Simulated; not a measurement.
# Field gradients of Si3N4 from run to run

Cell of run 1: a structure deposited in the COD.

Space group P31c (No. 159); a = 7.7523, c = 5.6198 Å, γ = 120.00°.

```
site  Wyckoff  site symmetry       x       y       z
 Si1       6c              1  0.0821  0.5089  0.6828
 Si7       6c              1  0.2563  0.1712  0.4726
 N13       2a            3..  0.0000  0.0000  0.5000
 N15       2b            3..  0.3333  0.6667  0.6351
 N17       6c              1  0.6533  0.6109  0.4592
 N23       6c              1  0.3169  0.3198  0.7288
```

One atom of each set is listed.

Relaxed positions (PBE, cell held):

Si1 (0.0823, 0.5118, 0.6863)
Si7 (0.2536, 0.1677, 0.4799)
N13 (0.0000, 0.0000, 0.4810)
N15 (0.3333, 0.6667, 0.6273)
N17 (0.6559, 0.6102, 0.4592)
N23 (0.3164, 0.3186, 0.7270)

All runs are DFT with the program (plane waves and PAW, scalar-relativistic unless spin–orbit coupling is named, Γ-centred meshes, Fermi–Dirac smearing where given) in this cell.

Run 1: PBE, atoms as given; 420 eV, 4×4×5 k-points, smearing 0.02 eV.
Run 2: PBE, atoms relaxed; 420 eV, 4×4×5 k-points, smearing 0.02 eV.
Run 3: r2SCAN, at the relaxed atoms; 500 eV, 4×4×5 k-points, smearing 0.02 eV.

```csv
run,Si1 V_zz (η),Si7 V_zz (η),N17 V_zz (η)
1,2.56 (0.98),-1.73 (0.38),-4.40 (0.17)
2,?,?,?
3,1.59 (0.95),0.89 (0.76),-4.49 (0.13)
```

V_zz in 10²¹ V/m²; 3 of the 6 sets of like atoms are followed.

**Question.** Estimate the row of run 2.

**Answer.** Si1: 1.56 (0.95); Si7: 0.88 (0.72); N17: -4.52 (0.12). It lies nearest to run 3, from whose tensors on these sites it differs by 0.04 at most (largest principal value of the difference, on Si1). Taken one at a time, the positions of the atoms (as given or relaxed) move the tensors on these sites by up to 2.35 (largest principal value of the change, on Si7), the functional (r2SCAN with its higher cutoff) by 0.04 (Si1). On Si7 V_xx and V_yy change places between runs (or their axes turn by over 50°), so η hides a larger change.

In run 1 the atoms aren't at the calculated equilibrium (largest force 2.0 eV/Å). The cell isn't the equilibrium one in runs 1, 2 (calculated pressure 6, 5 GPa), and the entry's cell may itself be off.

Time and hardware: 3 timed runs behind this (inputs of 28 atoms) took 61 s to 2.3 min of wall time each, on one thread of Arm Neoverse V2. Launch command: `dft run input.yaml --threads 1 --pin off --max-ram 2560MiB --backend cpu --events-out ev --progress --plain --runs-dir out`. The hosts were shared, and the program was a development build.
